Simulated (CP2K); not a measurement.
Runs of CP2K 2026.2 on SiO2. It takes space group Ama2 (No. 40, orthorhombic). Conventional cell: a = 8.277 Å, b = 8.809 Å, c = 4.962 Å, α = 90.00°, β = 90.00°, γ = 90.00°. Si (site symmetry 1) is surrounded by 4 O at 1.61 Å. O (site symmetry 1) has 2 Si at 1.61 Å as nearest neighbours. O (site symmetry 2) is surrounded by 2 Si at 1.61 Å. Around O (site symmetry m) lie 2 Si at 1.61 Å. The cell comes from a database or a generator and needn't be the stable form of this composition.

```tsv
potentials or basis	gap on the mesh (eV)	pressure (GPa)	largest force (eV/Å)
GTH_POTENTIALS Si GTH-BLYP-q4, O GTH-BLYP-q6; DZVP-MOLOPT-SR-GTH basis	7.49	4.8	0.43
GTH_POTENTIALS Si GTH-PBE-q4, O GTH-PBE-q6; DZVP-MOLOPT-SR-GTH basis	7.52	4.7	0.42
GTH_POTENTIALS Si GTH-PADE-q4, O GTH-PADE-q6; DZVP-MOLOPT-SR-GTH basis	7.52	(c)	(b)
POTENTIAL_UZH Si GTH-SCAN-q4, O GTH-SCAN-q6; DZVP-MOLOPT-SR-GTH basis	7.74	(d)	(a)
POTENTIAL_UZH Si GTH-PBE0-q4, O GTH-PBE0-q6; DZVP-MOLOPT-SR-GTH basis	7.49	4.1	0.38
```

Alike in all rows: task atomic charges; level PBE; no spin polarisation; cell as given; k mesh 3 × 5 × 5; smearing fermi-dirac 0.05 eV.

Fill in the values left out.

(a) 0.34; (b) 0.05; (c) -0.6; (d) 3.8.

Caveats: an odd mesh through Γ misses points on the zone boundary, where band edges often lie; the basis of atomic orbitals isn't converged, which shifts pressures, moduli and gaps; the potentials were made for another functional, which shifts forces and pressure (some runs).

Timing: 5 timed runs behind this (inputs of 12 atoms) took 27 to 30 s of wall time each (median 27 s), on 2 MPI ranks of Arm Neoverse V1. Launch command: `OMP_NUM_THREADS=1 mpirun -n 2 cp2k.psmp -i sio2_charges.inp -o sio2_charges.out`. The hosts were shared with other jobs, which can slow a run.
